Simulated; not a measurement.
The cell is an 8-atom cell of LiNbF₆ (R-3) from a materials database; cell and atoms were relaxed with r2SCAN. The symmetry is R-3 (No. 148, trigonal); conventional cell a = 5.207 Å, c = 13.610 Å, 13.32 Å³ an atom. Li is surrounded by 6 F at 2.01 Å; Nb is surrounded by 6 F at 1.90 Å; F is surrounded by 1 Nb at 1.90 Å and 1 Li at 2.01 Å.

```
Li Nb F
1.0
     2.60367    1.50323    4.53675
    -2.60367    1.50323    4.53675
     0.00000   -3.00645    4.53675
Li Nb F
1 1 6
Direct
  0.50000 0.50000 0.50000
  0.00000 0.00000 0.00000
  0.14169 0.75659 0.34424
  0.34424 0.14169 0.75659
  0.75659 0.34424 0.14169
  0.85831 0.24341 0.65576
  0.65576 0.85831 0.24341
  0.24341 0.65576 0.85831
```

3 runs of the program on this cell differ in the functional (and in the settings that go with it). Levels are in eV from each run's valence top; v1 is the last filled band, c1 the first empty one.

Run A, mean stress +3.5 GPa (compression positive):
```tsv
point	v4	v3	v2	v1	c1	c2
Γ	-0.32	-0.24	0.00	0.00	5.66	5.68
T	-0.33	-0.33	-0.17	-0.17	5.71	5.77
H₂	-0.58	-0.27	-0.13	-0.11	5.69	5.72
```

Run B, mean stress -0.8 GPa (compression positive):
```tsv
point	v4	v3	v2	v1	c1	c2
Γ	-0.32	-0.25	0.00	0.00	7.66	7.68
T	-0.34	-0.34	-0.18	-0.18	7.70	7.76
H₂	-0.60	-0.28	-0.13	-0.11	7.68	7.71
```

Run C, mean stress 0.0 GPa (compression positive):
```tsv
point	v4	v3	v2	v1	c1	c2
Γ	-0.33	-0.24	0.00	0.00	6.18	6.20
T	-0.34	-0.33	-0.17	-0.17	6.22	6.28
H₂	-0.59	-0.27	-0.13	-0.11	6.20	6.22
```

Question: Match the runs to PBE, r2SCAN, HSE06.

Answer: A is PBE, B is HSE06, C is r2SCAN. In order of the gap: PBE 5.62, r2SCAN 6.13, HSE06 7.61 eV. The stress vanishes for r2SCAN, which relaxed the cell.

(Simulation; spin polarisation is off.)

Spin-orbit coupling is left out.

The stress of a hybrid is loosely converged in these runs.

The meshes of the hybrids are coarse, so their gaps aren't converged to the digits shown.

Wall time of the runs with 8 atoms in the input: PBE band structure, 7 s; r2SCAN single point, 7.6 s; PBE relaxation, 74 s; HSE06 single point, 82 s; r2SCAN relaxation, 1.9 min. They ran on 4 threads of Arm Neoverse V1. Launch command: `dft run input.yaml --threads 4 --pin off --max-ram 5529MiB --backend cpu --events-out ev --progress --plain --runs-dir out`. Each time covers all that its run computed. The hosts were shared, so the times are rough. The program was a development build.
